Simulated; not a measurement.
Wanted: the native input for a run.

```yaml
Task: single point
Functional: PBEsol
Potentials_or_basis: built-in PAW
Cutoff: "420 eV (not typed: the program's choice for these potentials)"
k_mesh: 8 × 8 × 8
Occupations: gaussian, width 0.05 eV
Spin: no spin polarisation
```

Crystal: HgSe.

```
Hg Se
1.0
     4.29780    0.00000    0.00000
     2.14890    3.72200    0.00000
     2.14890    1.24067    3.50913
Hg Se
1 1
Direct
  0.00000 0.00000 0.00000
  0.75000 0.75000 0.75000
```

The cell isn't the ideal one: another cell of the same crystal, with 2 atoms.

These files were run (other wordings do the same):

input.yaml

```yaml
crystal:
  lattice:
    - [4.29779502, 0.0, 0.0]
    - [2.14889751, 3.7219996676, 0.0]
    - [2.14889751, 1.2406665559, 3.5091349394]
  atoms:
    - { symbol: Hg, position: [0.0, 0.0, 0.0] }
    - { symbol: Se, position: [0.75, 0.75, 0.75] }
hamiltonian:
  xc: pbesol
  pseudopotentials: { kind: paw }
kpoints:
  mp_grid: { grid: [8, 8, 8] }
scf:
  occupations: { method: gaussian, width: 0.05 }
output:
  forces: true
  stress: true
  eigenvalues: true
  write_density: true
  write_potential: true
  elf: true
  volumetric_format: npy
```

Potentials or basis: built-in PAW.

Command:

```console
$ dft run input.yaml --threads 2 --pin off --max-ram 5632MiB --backend cpu --events-out ev --progress --plain --runs-dir out
```

Results of the run:

```json
{"Pressure": "1.5 GPa", "Band gap on the k mesh": "none (metal or under the smearing width)"}
```

Caveat: the PAW data sets come from PBE, with cores solved anew for the run's functional, which leaves a small shift of forces and pressure.

Wall time 5.5 s on 2 threads of Intel(R) Xeon(R) Processor @ 2.50GHz (Skylake/Cascade Lake) (shared host), peak memory 0.38 GiB.
